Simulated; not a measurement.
# Orbital-resolved density of states of MgCuAs

```yaml
crystal:
  lattice:
    - [3.96100, 0.00000, 0.00000]
    - [0.00000, 3.96100, 0.00000]
    - [0.00000, 0.00000, 6.23800]
  atoms:
    - { symbol: Mg, position: [0.50000, 0.00000, 0.25000] }
    - { symbol: Mg, position: [0.00000, 0.50000, 0.75000] }
    - { symbol: Cu, position: [0.00000, 0.00000, 0.00000] }
    - { symbol: Cu, position: [0.50000, 0.50000, 0.00000] }
    - { symbol: As, position: [0.50000, 0.00000, 0.66500] }
    - { symbol: As, position: [0.00000, 0.50000, 0.33500] }
```

Atoms are numbered in the order listed.

The geometry is COD entry 9008319, unchecked; take it as a test cell.

Computed with DFT, PBE, all-electron LAPW, scalar-relativistic.

Sampling and basis: a Γ-centred 8×8×5 k mesh, Fermi–Dirac smearing of 0.03 eV, basis error target 1 meV/atom, no spin polarisation.

States per eV for one atom of each kind, in 0.4 eV bins named by their centres, from the Fermi level, projected on a minimal set of Löwdin-orthogonalised atomic shells; orbitals are real harmonics on the Cartesian axes, equal curves share a column, and empty bins are left out, as is all above 6.0 eV, near the top of the computed bands.

Cu3 3d:

```
# E all dz2 dxz=dyz dx2-y2 dxy
-11.5 0.01 0.00 0.00 0.00 0.00
-11.1 0.01 0.00 0.01 0.00 0.00
-10.7 0.04 0.00 0.02 0.01 0.00
-6.7 0.02 0.01 0.00 0.00 0.00
-6.3 0.09 0.04 0.01 0.01 0.01
-5.9 0.13 0.02 0.02 0.02 0.06
-5.5 0.21 0.02 0.03 0.04 0.08
-5.1 0.19 0.01 0.03 0.10 0.02
-4.7 0.88 0.10 0.17 0.36 0.08
-4.3 1.92 0.27 0.49 0.34 0.34
-3.9 5.71 0.78 1.14 0.66 1.98
-3.5 5.96 2.23 1.20 0.49 0.84
-3.1 5.99 0.77 1.07 2.51 0.56
-2.7 1.51 0.24 0.33 0.27 0.34
-2.3 0.71 0.16 0.15 0.07 0.19
-1.9 0.47 0.13 0.07 0.03 0.18
-1.5 0.29 0.07 0.04 0.02 0.11
-1.1 0.19 0.03 0.04 0.01 0.06
-0.7 0.13 0.03 0.03 0.01 0.03
-0.3 0.05 0.01 0.02 0.00 0.01
0.1 0.05 0.00 0.02 0.00 0.01
0.5 0.08 0.01 0.02 0.00 0.01
0.9 0.07 0.02 0.02 0.00 0.01
1.3 0.04 0.01 0.01 0.00 0.01
1.7 0.03 0.01 0.01 0.00 0.01
2.1 0.03 0.00 0.01 0.01 0.01
2.5 0.04 0.00 0.01 0.01 0.01
2.9 0.03 0.00 0.00 0.01 0.01
3.3 0.02 0.00 0.00 0.00 0.00
3.7 0.02 0.00 0.00 0.00 0.00
4.1 0.01 0.00 0.00 0.00 0.00
4.5 0.01 0.00 0.00 0.00 0.00
4.9 0.01 0.00 0.00 0.00 0.00
5.7 0.01 0.00 0.00 0.00 0.00
```

As5 4p:

```
# E all pz px=py
-12.3 0.01 0.00 0.00
-11.9 0.02 0.00 0.01
-11.5 0.03 0.00 0.01
-11.1 0.04 0.01 0.02
-10.7 0.06 0.03 0.01
-6.7 0.12 0.08 0.02
-6.3 0.46 0.26 0.10
-5.9 0.44 0.14 0.15
-5.5 0.48 0.09 0.20
-5.1 0.24 0.09 0.08
-4.7 0.74 0.31 0.21
-4.3 0.74 0.26 0.24
-3.9 0.76 0.25 0.25
-3.5 0.74 0.32 0.21
-3.1 0.47 0.16 0.15
-2.7 0.75 0.31 0.22
-2.3 0.88 0.28 0.30
-1.9 0.80 0.19 0.30
-1.5 0.74 0.17 0.29
-1.1 0.81 0.14 0.33
-0.7 0.82 0.12 0.35
-0.3 0.41 0.03 0.19
0.1 0.23 0.07 0.08
0.5 0.49 0.27 0.11
0.9 0.64 0.33 0.15
1.3 0.36 0.13 0.12
1.7 0.39 0.12 0.13
2.1 0.30 0.07 0.11
2.5 0.30 0.08 0.11
2.9 0.22 0.08 0.07
3.3 0.12 0.05 0.04
3.7 0.12 0.06 0.03
4.1 0.12 0.06 0.03
4.5 0.12 0.05 0.03
4.9 0.10 0.03 0.03
5.3 0.08 0.03 0.03
5.7 0.11 0.03 0.04
```

Mg1 3s:

```
# E all
-12.3 0.09
-11.9 0.11
-11.5 0.08
-11.1 0.06
-10.7 0.07
-6.7 0.04
-6.3 0.20
-5.9 0.16
-5.5 0.13
-5.1 0.07
-4.7 0.12
-4.3 0.11
-3.9 0.12
-3.5 0.07
-3.1 0.10
-2.7 0.04
-2.3 0.04
-1.9 0.04
-1.5 0.03
-1.1 0.03
-0.7 0.02
-0.3 0.02
0.1 0.09
0.5 0.15
0.9 0.17
1.3 0.10
1.7 0.11
2.1 0.17
2.5 0.22
2.9 0.21
3.3 0.14
3.7 0.13
4.1 0.13
4.5 0.15
4.9 0.13
5.3 0.11
5.7 0.12
```

Cu3 4s:

```
# E all
-12.3 0.03
-11.9 0.04
-11.5 0.04
-11.1 0.08
-10.7 0.15
-6.7 0.10
-6.3 0.38
-5.9 0.29
-5.5 0.24
-5.1 0.07
-4.7 0.12
-4.3 0.13
-3.9 0.09
-3.5 0.07
-3.1 0.06
-2.7 0.07
-2.3 0.08
-1.9 0.08
-1.5 0.08
-1.1 0.06
-0.7 0.04
-0.3 0.01
0.1 0.08
0.5 0.31
0.9 0.34
1.3 0.18
1.7 0.19
2.1 0.21
2.5 0.33
2.9 0.25
3.3 0.10
3.7 0.07
4.1 0.05
4.5 0.05
4.9 0.04
5.3 0.03
5.7 0.03
```

As5 4s:

```
# E all
-12.3 0.21
-11.9 0.34
-11.5 0.46
-11.1 0.80
-10.7 2.09
-10.3 0.08
-6.7 0.03
-6.3 0.15
-5.9 0.05
-5.5 0.04
-5.1 0.02
-4.7 0.04
-4.3 0.03
-3.9 0.05
-3.5 0.07
-3.1 0.04
-2.7 0.04
-2.3 0.05
-1.9 0.03
-1.5 0.02
-1.1 0.02
-0.7 0.02
-0.3 0.01
0.1 0.02
0.5 0.04
0.9 0.05
1.3 0.01
1.7 0.01
2.1 0.02
2.5 0.01
2.9 0.02
3.3 0.01
3.7 0.01
4.1 0.01
4.5 0.01
4.9 0.01
```

The run behind this (6 atoms in its input) took 32 s of wall time on 2 threads (processor not recorded). The program was a development build.
